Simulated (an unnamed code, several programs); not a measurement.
GaAgTeSe (I2_12_12_1) from a database of computed structures, relaxed with r2SCAN in the unnamed code (plane waves, PAW): the symmetry is I2_12_12_1 (No. 24, orthorhombic); conventional cell a = 6.099 Å, b = 6.309 Å, c = 11.519 Å, 27.70 Å³ an atom. Ga has 2 Se at 2.45 Å and 2 Te at 2.62 Å; Ag has 2 Se at 2.69 Å and 2 Te at 2.77 Å; Te has 2 Ga at 2.62 Å and 2 Ag at 2.77 Å; Se has 2 Ga at 2.45 Å and 2 Ag at 2.69 Å. The cell was then scaled with its shape and fractional coordinates held, which makes it stiffer than a relaxed compression. The values are computed, spin-unpolarised, and not measurements.

| V (Å³/atom) | E (meV/atom) |
| --- | --- |
| 26.039 | 18.41 |
| 26.870 | 4.31 |
| 27.701 | 0.00 |
| 29.363 | 14.73 |

Q: Pass a cubic E = c₀ + c₁u + c₂u² + c₃u³, with u = V − 27.493 Å³, through these points.

A: c₀ = 0.24, c₁ = -2.452, c₂ = 6.271, c₃ = -0.4371 (meV and Å³).

Q: Where is the minimum, and what bulk modulus follows?

A: dE/du = 0 at u = +0.200, so V₀ = 27.69 Å³. B = V₀ d²E/dV² = 27.69 × (2c₂ + 6c₃u) = 27.69 × 12.019 = 333 meV/Å³, and 1 meV/Å³ is 0.16022 GPa: 53 GPa. A third-order Birch-Murnaghan fit to all five points gives 27.70 Å³ and 53 GPa.

Q: Predict the energy and the pressure at the withheld volume, 28.532 Å³.

A: With u = +1.039: E ≈ 3.97 meV and P = −dE/dV ≈ -1.47 GPa. The run gives 3.91 meV and, from its stress, -1.46 GPa.

Timing: 5 of the runs behind this (r2SCAN single point; inputs of 8 atoms) needed 19 to 26 s of wall time each (median 20 s), on 2 threads of AMD EPYC 9R45 (Zen 5). Launch command: `dft run input.yaml --threads 2 --pin off --max-ram 3686MiB --backend cpu --events-out ev --progress --plain --runs-dir out`. The hosts were shared with other jobs. The unnamed code was a development build.
